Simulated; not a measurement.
## Debugging a calculation of Ga₂Se₃

The input below was meant for crystalline Ga₂Se₃, with PBE, plane waves and PAW.

```yaml
crystal:
  lattice:
    - [3.33, -5.825, 0.0]
    - [3.33, 5.825, 0.0]
    - [-2.07131, 0.0, 6.32971]
  atoms:
    - { symbol: Ga, position: [0.2131, 0.7267, 0.9967] }
    - { symbol: Ga, position: [0.7267, 0.2131, 0.4967] }
    - { symbol: Ga, position: [0.5798, 0.4202, 0.0] }
    - { symbol: Ga, position: [0.4202, 0.5798, 0.5] }
    - { symbol: Se, position: [0.6161, 0.1017, 0.1073] }
    - { symbol: Se, position: [0.1017, 0.6161, 0.6073] }
    - { symbol: Se, position: [0.2504, 0.414, 0.1116] }
    - { symbol: Se, position: [0.414, 0.2504, 0.6116] }
    - { symbol: Se, position: [0.9481, 0.7895, 0.1368] }
    - { symbol: Se, position: [0.7895, 0.9481, 0.6368] }
basis:
  ecutwfc: 420
kpoints:
  mp_grid: { grid: [6, 6, 4] }
hamiltonian:
  xc: pbe
scf:
  occupations: { method: gaussian, width: 0.02 }
output:
  forces: true
  stress: true
  eigenvalues: true
magnetization:
  spin_orbit: true
```

Command:

```bash
dft run input.yaml --threads 2 --pin off --max-ram 5120MiB --backend cpu --events-out ev --progress --plain --runs-dir out
```

From the log:

```text
Error: inconsistent input (magnetization.spin_orbit, magnetization.noncollinear): true requires noncollinear: true — spin–orbit coupling acts on 2-spinor wavefunctions; set both flags
```

Task: Which fault does the input hold?
A. Spin-orbit coupling without non-collinear spin
B. A total moment locked at a wrong value
C. An unconverged density accepted at the iteration limit
D. Lattice vectors converted from bohr twice
E. A charge on a gapped cell under fixed occupations

Result: A. The coupling acts on two-component spinors. The cure is the spin-orbit key removed, as no coupling was intended (to keep it, non-collinear spin must be switched on).

Result of the mended run: a pressure of 3.04 GPa, a largest force of 0.484 eV/Å.

The mended run took 96 s on 2 threads of Intel(R) Xeon(R) Processor @ 2.50GHz (Skylake/Cascade Lake) (shared host), peak memory 1 GiB.